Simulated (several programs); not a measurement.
**Many methods on one cell: KO₃I (R3m)**

KO₃I (R3m) from a database of computed structures, relaxed with r2SCAN in the unnamed code, was computed with several methods. It is trigonal, R3m (No. 160); a = 6.239 Å, c = 7.948 Å in the conventional setting, 17.86 Å³ an atom. Around K lie 9 O at 2.94–3.17 Å; around I lie 3 O at 1.82 Å; around O lie 1 I at 1.82 Å and 3 K at 2.94–3.17 Å. (Simulation; spin polarisation is off.)

```yaml
crystal:
  lattice:
    - [3.11968, 1.80115, 2.64933]
    - [-3.11968, 1.80115, 2.64933]
    - [0.00000, -3.60230, 2.64933]
  atoms:
    - { symbol: K, position: [0.50211, 0.50211, 0.50211] }
    - { symbol: I, position: [0.00630, 0.00630, 0.00630] }
    - { symbol: O, position: [0.60148, 0.04667, 0.04667] }
    - { symbol: O, position: [0.04667, 0.04667, 0.60148] }
    - { symbol: O, position: [0.04667, 0.60148, 0.04667] }
```

Gaps and times are for a single point on this cell; volume and bulk modulus come from each method's own relaxation or energy curve at fixed shape, which is too stiff where a cell has free coordinates or axes. Times are rough, from shared hosts (Arm Neoverse V1), and each method has its own mesh and cell size. A double dagger marks a value from a curve with shape and coordinates held. The energy curve of GFN1-xTB (tblite) is jagged, so its SCF state, and with it the gap, is in doubt. A star marks a curve whose lowest point is an end point. PM6 (MOPAC), PM7 (MOPAC), GFN1-xTB (tblite), GFN2-xTB (tblite) treat a cluster of cells at its zone centre, which samples few k points: where these miss a band edge, the gap comes out too large for that reason alone. Gaps from k meshes are read at a limited set of points (mesh, symmetry points, PBE's band edges), so each method's own least gap may be somewhat smaller. xTB and the PM methods were fitted mostly to molecules, and can miss a solid's gap by electronvolts. Minimal bases can be far off for gaps. Times of the plane-wave rungs are withheld (a dash), since they come from other jobs, hosts and meshes; the meshes of hybrids and Hartree-Fock don't converge their gaps to the digits shown. GLLB-SC's gap includes the derivative discontinuity. d marks a direct gap, i an indirect one (no mark: not told apart), a dash a value that wasn't computed or didn't pass its checks.

```json
{"method": "PBEsol", "kind": "semilocal", "gap (eV)": "–", "own volume (Å³/atom)": "17.23", "bulk modulus (GPa)": "–", "atoms computed": "5", "processor time": "–"}
{"method": "light PBE (260 eV, its own mesh)", "kind": "light plane-wave", "gap (eV)": "2.57 d", "own volume (Å³/atom)": "–", "bulk modulus (GPa)": "–", "atoms computed": "5", "processor time": "1.4 s"}
{"method": "GFN1-xTB (tblite)", "kind": "tight binding", "gap (eV)": "4.17", "own volume (Å³/atom)": "–", "bulk modulus (GPa)": "–", "atoms computed": "cluster", "processor time": "–"}
{"method": "PM6 (MOPAC)", "kind": "semi-empirical", "gap (eV)": "6.80", "own volume (Å³/atom)": "–", "bulk modulus (GPa)": "–", "atoms computed": "cluster", "processor time": "–"}
{"method": "PM7 (MOPAC)", "kind": "semi-empirical", "gap (eV)": "9.63", "own volume (Å³/atom)": "–", "bulk modulus (GPa)": "–", "atoms computed": "cluster", "processor time": "–"}
{"method": "GFN2-xTB (tblite)", "kind": "tight binding", "gap (eV)": "3.17", "own volume (Å³/atom)": "16.70‡", "bulk modulus (GPa)": "104‡", "atoms computed": "cluster", "processor time": "–"}
{"method": "PBE", "kind": "semilocal", "gap (eV)": "2.60 d", "own volume (Å³/atom)": "19.05", "bulk modulus (GPa)": "78‡", "atoms computed": "5", "processor time": "–"}
{"method": "LDA", "kind": "semilocal", "gap (eV)": "2.53 d", "own volume (Å³/atom)": "15.89", "bulk modulus (GPa)": "–", "atoms computed": "5", "processor time": "–"}
{"method": "PBE/SZV (CP2K)", "kind": "small basis", "gap (eV)": "2.06 d", "own volume (Å³/atom)": "–", "bulk modulus (GPa)": "–", "atoms computed": "5", "processor time": "–"}
{"method": "PBE/DZVP (CP2K)", "kind": "small basis", "gap (eV)": "2.49 d", "own volume (Å³/atom)": "19.92*‡", "bulk modulus (GPa)": "–", "atoms computed": "5", "processor time": "–"}
{"method": "GLLB-SC (GPAW)", "kind": "model potential", "gap (eV)": "3.99", "own volume (Å³/atom)": "–", "bulk modulus (GPa)": "–", "atoms computed": "5", "processor time": "–"}
{"method": "r2SCAN", "kind": "semilocal", "gap (eV)": "2.93 d", "own volume (Å³/atom)": "17.86", "bulk modulus (GPa)": "93‡", "atoms computed": "5", "processor time": "–"}
{"method": "PBE+SOC", "kind": "semilocal", "gap (eV)": "2.37 d", "own volume (Å³/atom)": "–", "bulk modulus (GPa)": "–", "atoms computed": "5", "processor time": "–"}
{"method": "LC-ωPBE", "kind": "hybrid", "gap (eV)": "8.65 d", "own volume (Å³/atom)": "–", "bulk modulus (GPa)": "–", "atoms computed": "5", "processor time": "–"}
{"method": "HSE06", "kind": "hybrid", "gap (eV)": "3.64 d", "own volume (Å³/atom)": "–", "bulk modulus (GPa)": "–", "atoms computed": "5", "processor time": "–"}
{"method": "PBE0", "kind": "hybrid", "gap (eV)": "4.35 d", "own volume (Å³/atom)": "–", "bulk modulus (GPa)": "–", "atoms computed": "5", "processor time": "–"}
{"method": "DDH-PBE0", "kind": "hybrid", "gap (eV)": "4.54 d", "own volume (Å³/atom)": "–", "bulk modulus (GPa)": "–", "atoms computed": "5", "processor time": "–"}
```

Against HSE06 (3.64 eV) the nearest gap at the points sampled is that of GLLB-SC (GPAW) (+0.35 eV) and the farthest that of PM7 (MOPAC) (+5.99 eV). HSE06 is only a yardstick of convenience, and nearness to it can be luck.

Volumes against r2SCAN's: PBEsol -3.6 %, PBE +6.6 %, LDA -11.1 %.

Only the rows marked +SOC include spin-orbit coupling.
